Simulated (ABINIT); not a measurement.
The system is NbC (Niobocarbide).

```
Nb C
1.0
     0.00000    2.23455    2.23455
     2.23455    0.00000    2.23455
     2.23455    2.23455    0.00000
Nb C
1 1
Direct
  0.00000 0.00000 0.00000
  0.50000 0.50000 0.50000
```

Base run:

```yaml
Program: ABINIT 10.8.3 (patched build)
Functional: r2SCAN
Potentials_or_basis: JTH PAW PBE v2.0
Cutoff: 653 eV
k_mesh: 8 × 8 × 8
Occupations: fermi-dirac, width 0.05 eV
Spin: no spin polarisation
```

Its results: band gap on the k mesh none (metal or under the smearing width); pressure 3.9 GPa.

Question: The run is repeated on the same cell with these changes: k mesh from 8 × 8 × 8 to 4 × 4 × 4. What comes out?

Answer: Band gap on the k mesh none (metal or under the smearing width); pressure 5.2 GPa.

Caveats: some runs use coarse meshes; the PAW data sets were made with another functional, which shifts forces and pressure a little.

Cost: of two timed runs behind this (r2SCAN single point; inputs of 2 atoms), the shorter took 23 s of wall time and the longer 51 s, on one thread of Arm Neoverse V1. Launch command: `abinit run.abi > log 2>&1`. The hosts were shared with other jobs.
